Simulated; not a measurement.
# CaHBr: relaxation

input.yaml:

```yaml
crystal:
  lattice:
    - [3.896425, 0.0, 0.0]
    - [0.0, 3.896425, 0.0]
    - [0.0, 0.0, 7.989792]
  atoms:
    - { symbol: Ca, position: [0.0, 0.5, 0.14] }
    - { symbol: Ca, position: [0.5, 0.0, 0.86] }
    - { symbol: H, position: [0.0, 0.0, 0.0] }
    - { symbol: H, position: [0.5, 0.5, 0.0] }
    - { symbol: Br, position: [0.0, 0.5, 0.67] }
    - { symbol: Br, position: [0.5, 0.0, 0.33] }
  symmetry: { tolerance: 0.0003 }
kpoints:
  mp_grid: { grid: [7, 7, 4], shift: [0, 0, 0] }
magnetization:
  spin_polarized: false
scf:
  occupations: { method: fermi_dirac }
  lower_state_search: "off"
hamiltonian:
  pseudopotentials: { kind: paw }
  xc: pbe
basis:
  ecutwfc: 420
  fft_grid_basis: typed
relax:
  max_steps: 40
  cell: { p_target: 5.0 }
  f_tol: 0.03
output:
  forces: true
  stress: true
  eigenvalues: true
  bader: true
  populations: true
  elf: true
  write_potential: true
  volumetric_format: npy
  dos:
    e_range: [-12, 8]
    de: 0.05
    projected: { site_lists: { Br: [Br], Ca: [Ca], H: [H] } }
checkpoint:
  read: saved_state
```

The command:

```bash
dft run input.yaml --threads 2 --pin off --max-ram 3584MiB --backend cpu --events-out ev --progress --plain --runs-dir out
```

Origin of the cell: a database entry, scaled a little.

The smearing width isn't typed, so it takes its default of 0.1 eV.

The saved state is a converged single point of the same cell.

Steps («new basis» is an SCF on plane waves selected anew at the same cell):

```csv
step,ΔH (meV/atom),max force component (eV/Å),P (GPa),volume (Å³),SCF iterations,step was
1,0.0,1.066,0.21,121.30,5,accepted
2,-62.4,0.277,2.75,113.27,7,accepted
3,-73.5,0.280,6.09,103.35,7,accepted
4,-78.4,0.086,5.07,105.92,6,accepted
5,-79.5,0.043,5.00,105.47,5,accepted
6,-80.7,0.011,4.94,104.69,6,accepted
7,-80.9,0.006,5.09,103.99,6,accepted
8,-80.9,0.008,4.95,104.28,5,accepted
9,-80.9,0.000,5.00,104.20,5,accepted
10,-80.4,0.000,4.98,104.20,6,new basis
```

Step 1, with forces in eV/Å:

```xyz
6
Lattice="3.896 0.000 0.000 0.000 3.896 0.000 0.000 0.000 7.990" Properties=species:S:1:pos:R:3:forces:R:3 pbc="T T T" step=1
Ca    0.000    1.948    1.119    0.000    0.000    1.066
Ca    1.948    0.000    6.871    0.000    0.000   -1.066
H     0.000    0.000    0.000    0.000    0.000    0.000
H     1.948    1.948    0.000    0.000    0.000    0.000
Br    0.000    1.948    5.353    0.000    0.000    0.602
Br    1.948    0.000    2.637    0.000    0.000   -0.602
```

Step 2, with forces in eV/Å:

```xyz
6
Lattice="3.808 0.000 0.000 0.000 3.808 0.000 0.000 0.000 7.812" Properties=species:S:1:pos:R:3:forces:R:3 pbc="T T T" step=2
Ca    0.000    1.904    1.284    0.000    0.000   -0.224
Ca    1.904    0.000    6.528    0.000    0.000    0.224
H     0.000    0.000    0.000    0.000    0.000    0.000
H     1.904    1.904    0.000    0.000    0.000    0.000
Br    0.000    1.904    5.286    0.000    0.000   -0.277
Br    1.904    0.000    2.526    0.000    0.000    0.277
```

Step 3, with forces in eV/Å:

```xyz
6
Lattice="3.726 0.000 0.000 0.000 3.726 0.000 0.000 0.000 7.443" Properties=species:S:1:pos:R:3:forces:R:3 pbc="T T T" step=3
Ca    0.000    1.863    1.278    0.000    0.000    0.021
Ca    1.863    0.000    6.165    0.000    0.000   -0.021
H     0.000    0.000    0.000    0.000    0.000    0.000
H     1.863    1.863    0.000    0.000    0.000    0.000
Br    0.000    1.863    4.852    0.000    0.000    0.280
Br    1.863    0.000    2.592    0.000    0.000   -0.280
```

Step 4, with forces in eV/Å:

```xyz
6
Lattice="3.771 0.000 0.000 0.000 3.771 0.000 0.000 0.000 7.447" Properties=species:S:1:pos:R:3:forces:R:3 pbc="T T T" step=4
Ca    0.000    1.886    1.239    0.000    0.000    0.086
Ca    1.886    0.000    6.207    0.000    0.000   -0.086
H     0.000    0.000    0.000    0.000    0.000    0.000
H     1.886    1.886    0.000    0.000    0.000    0.000
Br    0.000    1.886    4.938    0.000    0.000   -0.042
Br    1.886    0.000    2.508    0.000    0.000    0.042
```

Step 5, with forces in eV/Å:

```xyz
6
Lattice="3.782 0.000 0.000 0.000 3.782 0.000 0.000 0.000 7.371" Properties=species:S:1:pos:R:3:forces:R:3 pbc="T T T" step=5
Ca    0.000    1.891    1.244    0.000    0.000    0.043
Ca    1.891    0.000    6.127    0.000    0.000   -0.043
H     0.000    0.000    0.000    0.000    0.000    0.000
H     1.891    1.891    0.000    0.000    0.000    0.000
Br    0.000    1.891    4.870    0.000    0.000   -0.006
Br    1.891    0.000    2.502    0.000    0.000    0.006
```

Step 10, with forces in eV/Å:

```xyz
6
Lattice="3.826 0.000 0.000 0.000 3.826 0.000 0.000 0.000 7.120" Properties=species:S:1:pos:R:3:forces:R:3 pbc="T T T" step=10
Ca    0.000    1.913    1.234    0.000    0.000    0.000
Ca    1.913    0.000    5.886    0.000    0.000    0.000
H     0.000    0.000    0.000    0.000    0.000    0.000
H     1.913    1.913    0.000    0.000    0.000    0.000
Br    0.000    1.913    4.678    0.000    0.000    0.000
Br    1.913    0.000    2.442    0.000    0.000    0.000
```

* Enthalpy lowered by: 80.4 meV/atom
* Volume change: -14.10 %
* Final pressure: 4.98 GPa
* Relaxation steps listed: 10

Caveats: the relaxation held the start's symmetry, so the end may be a saddle point.

It ran for 45 s on 2 threads of Intel(R) Xeon(R) Platinum 8375C CPU @ 2.90GHz (Ice Lake) (shared host), peak memory 0.49 GiB, from a saved density.
